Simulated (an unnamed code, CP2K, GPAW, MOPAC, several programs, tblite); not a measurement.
# ZnCl2: cheap methods against density-functional theory, part 2 of 2

Aim: run ZnCl2 through methods of unlike cost and see what each gets.

Several programs; a static lattice, no spin polarisation.

**7. PBE (plane waves, the unnamed code)**

The COD entry's cell or inner coordinates are ideal or old and differ from later refinements, so a difference from it is no clean test against experiment.

Contents of input.yaml:

```yaml
crystal:
  lattice:
    - [3.657439533, 0.0, 0.0]
    - [0.0, 3.657439533, 0.0]
    - [0.0, 0.0, 10.5752967993]
  atoms:
    - { symbol: Zn, position: [0.0, 0.0, 0.0] }
    - { symbol: Zn, position: [0.5, 0.5, 0.5] }
    - { symbol: Cl, position: [0.0, 0.5, 0.1276851157] }
    - { symbol: Cl, position: [0.0, 0.5, 0.6276851157] }
    - { symbol: Cl, position: [0.5, 0.0, 0.3723148843] }
    - { symbol: Cl, position: [0.5, 0.0, 0.8723148843] }
kpoints:
  mp_grid: { grid: [8, 8, 4] }
  band_path:
    path:
      - [0.0, 0.0, 0.0]
      - [0.0, 0.5, 0.0]
      - [0.5, 0.5, 0.0]
      - [0.0, 0.0, 0.5]
      - [0.0, 0.5, 0.5]
      - [0.5, 0.5, 0.5]
    npoints: 1
hamiltonian:
  xc: pbe
scf:
  occupations: { method: fixed }
  n_extra_bands: 5
output:
  forces: true
  stress: true
  eigenvalues: true
```

The run is started by

```bash
$ dft run input.yaml --threads 2 --pin off --max-ram 3686MiB --backend cpu --events-out ev --progress --plain --runs-dir out
```

Output:

```text
Warning: RAYON_NUM_THREADS=2 ignored (pool sized by the plan → 2); use --threads N
scf.n_extra_bands = 5 over 26 filled bands (N_el = 52.0): the run solves 31 bands
Engine: dft, aarch64-unknown-linux-gnu
Pseudopotentials: kind: paw
Pseudopotential: Zn, paw, valence charge 12, recommended cutoff 420 eV (normal), Zn.paw
Pseudopotential: Cl, paw, valence charge 7, recommended cutoff 420 eV (normal), Cl.paw
Functional definition: PBE
  parameter kappa = 0.804
  parameter beta = 0.06672455060314922
  exchange = pbe_x(kappa = kappa, mu = beta*pi^2/3)
  correlation = pbe_c(beta = beta)
Crystal: 6 atoms, lattice volume = 141.464 Å³
Basis set: ecut = 420 eV, 2795 PW (Γ), exchange–correlation on 50×50×144 points (8 copies of the dense FFT grid, shifted against one another)
Bands: 31, of which v1, the nominal top of the filled ones, is band 26 counted from 1 (25 counted from 0)
Symmetry: 16 space group operations
Space group: P42/nmc (ITA 137), of the structure as read, at distance tolerance 5.2e-5 Å
k-points: 45 of 256
Non-local potential: Zn, projectors of the file, l = 0: 2, l = 1: 2, l = 2: 3, l = 3: 1
Non-local potential: Cl, projectors of the file, l = 0: 2, l = 1: 2, l = 2: 2
PAW form: soft (Blöchl's): semilocal exchange-correlation on the pseudo side does not see the compensation charge
PAW one-centre angular grid: Zn, 590 points (default); XC on 64 Gauss nodes
PAW one-centre angular grid: Cl, 110 points (default); XC on 64 Gauss nodes
Initial density: superposition of atomic densities (neutral atoms: chi_scale 0, normalization atom), corrected by the library's trained network
Initial wavefunctions: pseudopotential atomic-orbital guess
Functional: x = pbe(κ = 0.804, μ = 0.2195149727645171), c = pbe(β = 0.06672455060314922)
SCF iter   1: F=—  HF=-10962.828961 eV  |F-HF|=—  |Δ(HF+E_count)|=         —  Δρ=6.12e-4  dr2=1.02e-3  ethr=1.77e-3  ⟨swp⟩=5.0  Hψ=5274  notcnv=0  defer=119
preconditioner: auto → Resta (q_TF=auto, 2.309 Å⁻¹)  ε∞=4.7  [insulator: Δε(μ)=3.871 eV  Ē_g=11.673 eV  n_scr=26 (ndim 8)  ℏωp=22.5 eV  f_vac=0.060  ε∞_Penn≈4.7]
SCF iter   2: F=—  HF=-10962.829916 eV  |F-HF|=—  |Δ(HF+E_count)|=   9.55e-4  Δρ=3.15e-4  dr2=1.08e-4  ethr=1.95e-6  ⟨swp⟩=2.8  Hψ=3416  notcnv=0  defer=135
SCF iter   3: F=—  HF=-10962.829925 eV  |F-HF|=—  |Δ(HF+E_count)|=   9.53e-6  Δρ=1.32e-4  dr2=2.38e-5  ethr=2.07e-7  ⟨swp⟩=2.8  Hψ=2627  notcnv=0  defer=126
SCF iter   4: F=—  HF=-10962.829955 eV  |F-HF|=—  |Δ(HF+E_count)|=   3.03e-5  Δρ=6.12e-5  dr2=2.77e-6  ethr=4.58e-8  ⟨swp⟩=2.0  Hψ=2340  notcnv=0  defer=106
SCF iter   5: F=—  HF=-10962.829955 eV  |F-HF|=—  |Δ(HF+E_count)|=   5.67e-7  Δρ=1.82e-5  dr2=5.83e-7  ethr=5.32e-9  ⟨swp⟩=2.0  Hψ=2143  notcnv=0  defer=106
SCF iter   6: F=-10962.829955 eV  HF=-10962.829955 eV  |F-HF|=1.56e-8  |Δ(HF+E_count)|=   6.33e-7  Δρ=3.46e-6  dr2=2.89e-8  ethr=1.92e-10  ⟨swp⟩=9.3  Hψ=7451  notcnv=0
SCF 1 converged in 6 iterations: F = -10962.829955 eV  dr2 = 2.89e-8
NSCF: frozen V_eff on 6 k-points
SCF converged after 6 iterations
Free energy (F): -10962.829955 eV
Harris-Foulkes:  -10962.829955 eV  (|F-HF|=1.56e-8)
Internal energy: -10962.829955 eV  (E = F + TS)
E sigma→0 (E₀):  -10962.829955 eV
Fermi energy:    2.193558 eV
--- Per-component energies (eV) ---
  E_band       = -136.003991
  E_kinetic    = 906.244932
  E_local      = -5442.373170  (includes V_loc(G=0)·N_el)
  E_nonlocal   = 1349.087576
  E_hartree    = 2215.788044
  E_xc         = -700.769380
  E_vxc        = -589.332936  (∫ρ·V_xc dr)
  E_paw        = -6298.902049  (= ΣΔE_a)
  E_vpaw       = -791.205491  (= ΣTr[D̂ρ^β])
  E_aug_tail   = -0.000376  (compensation charges beyond the density's cutoff)
  E_ewald      = -2991.905533
  E_smearing   = -0.000000  (= −TS)
  E_closure    = 0.000000  (closes the sum)
  Σ components = -10962.829955   (vs F -10962.829955, Δ=0.00e0)
--- Forces (eV/Å), atoms counted from 1 ---
  atom   1  Zn     0.00000000     0.00000000     0.00000000
  atom   2  Zn     0.00000000     0.00000000     0.00000000
  atom   3  Cl     0.00000000     0.00000000     0.13034066
  atom   4  Cl     0.00000000     0.00000000     0.13034066
  atom   5  Cl     0.00000000     0.00000000    -0.13034066
  atom   6  Cl     0.00000000     0.00000000    -0.13034066
  max |Σ_I F_I| component: 1.36e-20 eV/Å
--- Stress (GPa, compression-positive) ---
        2.688348       0.000000       0.000000
        0.000000       2.688348       0.000000
        0.000000       0.000000       2.762121
  P = ⅓ Tr σ = 2.7129 GPa (27.129 kbar)
--- Band table (eV; the first three rows and the last of 45) ---
[... 4 lines left out ...]
```

Run time: 7.7 s. Hardware: 2 threads of Arm Neoverse V1, shared host; peak memory 0.45 GiB.

Gap 3.87 eV; pressure 2.7 GPa.

**8. r2SCAN (plane waves, the unnamed code)**

input.yaml, as its differences from that of step 7:

```diff
@@ -24,3 +24,3 @@
 hamiltonian:
-  xc: pbe
+  xc: r2scan
 scf:
```

The run is started by

```bash
$ dft run input.yaml --threads 2 --pin off --max-ram 3686MiB --backend cpu --events-out ev --progress --plain --runs-dir out
```

Output (excerpt; [...] marks lines left out):

```text
Warning: RAYON_NUM_THREADS=2 ignored (pool sized by the plan → 2); use --threads N
scf.n_extra_bands = 5 over 26 filled bands (N_el = 52.0): the run solves 31 bands
[...]
Pseudopotentials: kind: paw
Pseudopotential: Zn, paw, valence charge 12, recommended cutoff 500 eV (meta_gga), Zn.paw
Pseudopotential: Cl, paw, valence charge 7, recommended cutoff 500 eV (meta_gga), Cl.paw
Functional definition: r2SCAN
[...]
Crystal: 6 atoms, lattice volume = 141.464 Å³
Basis set: ecut = 500 eV, 3615 PW (Γ), exchange–correlation on 108×108×320 points (64 copies of the dense FFT grid, shifted against one another)
Bands: 31, of which v1, the nominal top of the filled ones, is band 26 counted from 1 (25 counted from 0)
Symmetry: 16 space group operations
Space group: P42/nmc (ITA 137), of the structure as read, at distance tolerance 5.2e-5 Å
k-points: 45 of 256
[...]
SCF iter   7: F=-10993.673481 eV  HF=-10993.673481 eV  |F-HF|=5.85e-9  |Δ(HF+E_count)|=   1.99e-7  Δρ=3.50e-6  dr2=2.26e-8  dr2_τ=1.60e-9  ethr=1.92e-10  ⟨swp⟩=10.6  Hψ=8301  notcnv=0
[...]
NSCF: frozen V_eff on 6 k-points
SCF converged after 7 iterations
Free energy (F): -10993.673481 eV
[...]
E sigma→0 (E₀):  -10993.673481 eV
Fermi energy:    1.793668 eV
[...]
--- Forces (eV/Å), atoms counted from 1 ---
  atom   1  Zn     0.00000000     0.00000000    -0.00000000
  atom   2  Zn     0.00000000     0.00000000     0.00000000
  atom   3  Cl    -0.00000000     0.00000000    -0.02078227
  atom   4  Cl     0.00000000     0.00000000    -0.02078227
  atom   5  Cl    -0.00000000     0.00000000     0.02078227
  atom   6  Cl     0.00000000     0.00000000     0.02078227
[...]
--- Stress (GPa, compression-positive) ---
        0.843960       0.000000       0.000000
        0.000000       0.843960       0.000000
        0.000000       0.000000       0.760071
  P = ⅓ Tr σ = 0.8160 GPa (8.160 kbar)
--- Band table (eV; the first three rows and the last of 45) ---
[...]
```

Wall time 19 s (2 threads of Arm Neoverse V1, shared host); peak memory 0.71 GiB.

Gap 4.48 eV; pressure 0.8 GPa.

**9. Cost against accuracy**

Run the same way but not shown above: PM7, PBE/DZVP, PBE/SZV.

Gap and time are those of the single point on the reference cell; the volume comes from each method's relaxation, or else from its energy curve; the modulus is at fixed shape. Times are rough (shared host). GLLB-SC's gap includes its derivative discontinuity.

```
           method                 kind  gap (eV)  volume (Å³/atom)  B₀ (GPa)  atoms computed  CPU time
              PM6       semi-empirical      6.19                 –         –              54         –
              PM7       semi-empirical      7.44             21.08        60              54         –
GFN1-xTB (tblite)        tight binding      4.25             23.36        36              54         –
GFN2-xTB (tblite)        tight binding      4.63             23.20        32              54         –
         PBE/DZVP          small basis      3.87             25.00        43               6         –
          PBE/SZV          small basis      4.27                 –         –               6         –
       coarse PBE  low cutoff and mesh      3.91                 –         –               6     2.6 s
          GLLB-SC      model potential      6.46                 –         –               6         –
              PBE          plane waves      3.87                 –         –               6      15 s
           r2SCAN          plane waves      4.48                 –         –               6      39 s
```

**10. Results**

What follows sums up all 2 parts.

| quantity | value |
| --- | --- |
| r2SCAN | gap 4.48 eV |
| gap: nearest and farthest of the other methods | GFN2-xTB (tblite) (+0.15 eV), PM7 (+2.96 eV) |

**Reading.** Among the 8 methods compared for the gap (full PBE left aside), GFN2-xTB (tblite) is nearest to r2SCAN and PM7 farthest. A minimal basis or a coarse cutoff and mesh shifts results by its own error, so closeness to r2SCAN can be chance. Cluster runs see only the k-points that fold onto the zone centre, so their gaps can miss the band edges. GLLB-SC is compared with its derivative discontinuity added. No r2SCAN modulus is at hand, so moduli aren't ranked. r2SCAN is a yardstick, not the truth: it usually gives gaps below the measured ones.
